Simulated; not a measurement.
**SrGaSnH (P3m1): the band gap by level of theory**

All numbers come from a PAW code. Non-magnetic throughout; all numbers are computed.

A 4-atom cell of SrGaSnH (P3m1) from a materials database, relaxed with r2SCAN. Space group P3m1 (No. 156), trigonal; a = 4.449 Å, c = 5.150 Å in the conventional setting, 22.07 Å³ an atom. Sr is surrounded by 3 H at 2.59 Å; Ga is surrounded by 1 H at 1.71 Å and 3 Sn at 2.67 Å; Sn is surrounded by 3 Ga at 2.67 Å; H is surrounded by 1 Ga at 1.71 Å and 3 Sr at 2.59 Å.

```
CELL_PARAMETERS angstrom
4.44928 0.00000 0.00000
-2.22464 3.85319 0.00000
0.00000 0.00000 5.14963
ATOMIC_POSITIONS crystal
Sr 0.00000 0.00000 0.00210
Ga 0.66667 0.33333 0.59967
Sn 0.33333 0.66667 0.45513
H 0.66667 0.33333 0.93241
```

On this one geometry the levels give:
```json
{"level": "LDA", "k mesh": "6×6×6", "gap (eV)": "0.37", "kind": "direct", "edges": "A", "least direct gap (eV)": "0.37", "rough cost": "11 core-seconds"}
{"level": "PBE+SOC", "k mesh": "6×6×6", "gap (eV)": "0.31", "kind": "indirect", "edges": "A → (0, 0.432, -0.161)", "least direct gap (eV)": "0.39", "rough cost": "60 core-seconds"}
{"level": "r2SCAN", "k mesh": "6×6×6", "gap (eV)": "0.76", "kind": "indirect", "edges": "A → (0, 0.432, -0.161)", "least direct gap (eV)": "0.91", "rough cost": "26 core-seconds"}
{"level": "HSE06", "k mesh": "6×6×4", "gap (eV)": "0.89", "kind": "indirect", "edges": "A → (0, 0.432, -0.161)", "least direct gap (eV)": "1.20", "rough cost": "6 core-minutes"}
{"level": "PBE0", "k mesh": "6×6×4", "gap (eV)": "1.47", "kind": "indirect", "edges": "A → (0, 0.432, -0.161)", "least direct gap (eV)": "1.76", "rough cost": "6 core-minutes"}
```
PBE+SOC: smearing of 0.02 eV; the others have fixed occupations.
Wave cutoffs: 420 eV, 500 eV (r2SCAN).
Points off the special ones are mesh points or PBE's searched band edges, reused at the other levels. PBE's own run along the path (0.49 eV) came before the search for the edges and missed one, so it isn't listed.
Costs come from shared machines and give only the order. The runs had 2 threads of Arm Neoverse V1 (shared host).

With HSE06 the valence top lies at A and the conduction bottom at k = (0, 0.432, -0.161), 0.89 eV higher; the smallest vertical gap, at A, is 1.20 eV.

The levels disagree on the kind of gap: direct with LDA; indirect with PBE+SOC, r2SCAN, HSE06, PBE0.

Only the levels marked +SOC include spin-orbit coupling.

Coordinates of k points refer to the reciprocal vectors of the primitive cell of the runs.

The meshes of the hybrids are coarse, so their gaps aren't converged to the digits shown.
